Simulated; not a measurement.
Crystal: MnPt.

```xyz
2
Lattice="2.8300 0.0000 0.0000 0.0000 2.8300 0.0000 0.0000 0.0000 3.6600" Properties=species:S:1:pos:R:3 pbc="T T T"
Pt    1.4150    1.4150    1.8300
Mn    0.0000    0.0000    0.0000
```

* Program: an electronic-structure code
* Task: relaxation of cell and atoms
* Functional: revPBE
* Dispersion: D3(BJ)
* Potentials or basis: built-in PAW
* Cutoff: 420 eV (not typed: the program's choice for these potentials)
* k mesh: 9 × 9 × 7
* Occupations: fermi-dirac, width 0.05 eV
* Spin: collinear spin, ferromagnetic start
* Starting moments: [0.0, 4.0] μB

At the start: volume 14.66 Å³/atom.

Task: Where does the relaxation end?

Result: It ends after 6 steps and the volume is 14.55 Å³/atom (-0.8 %); space group P4/mmm (No. 123, to 0.05 Å); moment 4.42 μB per cell.

The path:
```tsv
step	energy change (eV)	largest force (eV/Å)	volume (Å³)
1	0.0000	0.0000	29.31
2	-0.0230	0.0000	28.63
3	-0.0356	0.0000	28.84
4	-0.0397	0.0000	29.08
5	-0.0399	0.0000	29.09
6	-0.0398	0.0000	29.09
```

Final structure:
```
CELL_PARAMETERS angstrom
2.91618 0.00000 0.00000
0.00000 2.91618 0.00000
0.00000 0.00000 3.42090
ATOMIC_POSITIONS crystal
Pt 0.50000 0.50000 0.50000
Mn 0.00000 0.00000 0.00000
```

Caveat: the plane-wave basis is chosen anew once the cell has moved, so the energies of steps on either side of that aren't comparable; pairwise dispersion overbinds metals, which lowers pressure and volume; the PAW data sets come from PBE, with cores solved anew for the run's functional, which leaves a small shift of forces and pressure.

Timing: the revPBE+D3(BJ) cell relaxation behind this (2 atoms in its input) took 5.4 s of wall time on 2 threads of AMD EPYC 9R45 (Zen 5), with a peak memory of 0.44 GiB. Command: `dft run input.yaml --threads 2 --pin off --max-ram 5632MiB --backend cpu --events-out ev --progress --plain --runs-dir out`. The host was shared with other jobs. The program was a development build.
